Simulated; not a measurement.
# CsCdBr3: the band gap up the ladder of functionals

The task here is to estimate one member of a computed series from the others.

Program: an electronic-structure code. PAW datasets, plane waves. The values are computed, spin-unpolarised, and not measurements.

## The system as given

The cell was relaxed beforehand with r2SCAN.

It is hexagonal, P6_3/mmc (No. 194); conventional cell a = 7.766 Å, c = 6.764 Å, 35.33 Å³ an atom. Cs has 12 Br at 3.88–4.07 Å; Cd has 6 Br at 2.79 Å; Br has 2 Cd at 2.79 Å and 4 Cs at 3.88–4.07 Å.

Coordinates:

```
Cs Cd Br
1.0
     7.76632    0.00000    0.00000
    -3.88316    6.72583    0.00000
     0.00000    0.00000    6.76440
Cs Cd Br
2 2 6
Direct
  0.33333 0.66667 0.63192
  0.66667 0.33333 0.13192
  0.00000 0.00000 0.38160
  0.00000 0.00000 0.88160
  0.32964 0.16482 0.63159
  0.16482 0.32964 0.13159
  0.83518 0.16482 0.63159
  0.67036 0.83518 0.13159
  0.83518 0.67036 0.63159
  0.16482 0.83518 0.13159
```

The first run:

The input, input.yaml:

```yaml
crystal:
  lattice:
    - [7.7663225096, 0.0, 0.0]
    - [-3.8831612548, 6.7258325873, 0.0]
    - [0.0, 0.0, 6.764400252]
  atoms:
    - { symbol: Cs, position: [0.3333333333, 0.6666666667, 0.631921923] }
    - { symbol: Cs, position: [0.6666666667, 0.3333333333, 0.131921923] }
    - { symbol: Cd, position: [0.0, 0.0, 0.3815981303] }
    - { symbol: Cd, position: [0.0, 0.0, 0.8815981303] }
    - { symbol: Br, position: [0.3296367371, 0.1648183685, 0.6315933155] }
    - { symbol: Br, position: [0.1648183685, 0.3296367371, 0.1315933155] }
    - { symbol: Br, position: [0.8351816315, 0.1648183685, 0.6315933155] }
    - { symbol: Br, position: [0.6703632629, 0.8351816315, 0.1315933155] }
    - { symbol: Br, position: [0.8351816315, 0.6703632629, 0.6315933155] }
    - { symbol: Br, position: [0.1648183685, 0.8351816315, 0.1315933155] }
kpoints:
  mp_grid: { grid: [6, 6, 6] }
  band_path:
    path:
      - [[0.0, 0.0, 0.0], [0.5, -2.215308967034e-17, 4.750892974513e-35], [0.3333333333333, 0.3333333333333, 3.167261983009e-35], [0.0, 0.0, 0.0], [2.085758160047e-51, -1.042879080024e-51, 0.5], [0.5, -2.215308967034e-17, 0.5], [0.3333333333333, 0.3333333333333, 0.5], [2.085758160047e-51, -1.042879080024e-51, 0.5]]
      - [[0.5, -2.215308967034e-17, 0.5], [0.5, -2.215308967034e-17, 4.750892974513e-35]]
      - [[0.3333333333333, 0.3333333333333, 0.5], [0.3333333333333, 0.3333333333333, 3.167261983009e-35]]
    npoints: 10
hamiltonian:
  xc: pbe
scf:
  occupations: { method: fermi_dirac, width: 0.02 }
  n_extra_bands: 6
output:
  forces: true
  stress: true
  eigenvalues: true
```

Started as:

```bash
$ dft run input.yaml --threads 2 --pin off --max-ram 29491MiB --backend cpu --events-out ev --progress --plain --runs-dir out
```

Steps of the session up to this table: PBE bands along the symmetry lines; r2SCAN at the same geometry; HSE06 at the same geometry; PBE+SOC at the same geometry; Single point with PBE0.

One of the session's tables, all rows but one given; the rest of the session is left out.

| level | gap (eV) |
| --- | --- |
| PBE | 2.97 |
| r2SCAN | 3.60 |
| HSE06 | 4.14 |
| PBE+SOC | ? |
| PBE0 | 4.83 |

Q: Estimate the row for PBE+SOC from the others.

As computed: gap (eV): 2.84. In the column «gap (eV)» it is the lowest.

Meshes: PBE 6×6×6, r2SCAN 6×6×6, HSE06 3×3×3, PBE+SOC 6×6×6, PBE0 3×3×3

What this shows: PBE+SOC gives the least gap, 2.84 eV, and PBE0 the largest, 4.83 eV. PBE reaches 72 % of the HSE06 value, and r2SCAN 87 %. PBE0 lies 0.70 eV above HSE06, which differs from it by screening the long-range exchange.

To keep in mind: Warnings in the runs' records: stress exchange threshold loose, stress scf threshold loose.

Cost: 5 timed runs behind this (inputs of 10 atoms) needed 44 s to 2.9 min of wall time each (median 58 s), on 2 threads of AMD EPYC 7R13 (Zen 3), plus one NVIDIA H100 GPU for 3 of the runs. Among them: r2SCAN single point, 52 s on 2 threads; PBE band structure, 58 s on 2 threads; HSE06 single point, 2.1 min on one NVIDIA H100 GPU, with 2 threads; PBE0 single point, 2.9 min on one NVIDIA H100 GPU, with 2 threads. This isn't a like-for-like benchmark. The hosts were shared, and the program was a development build.
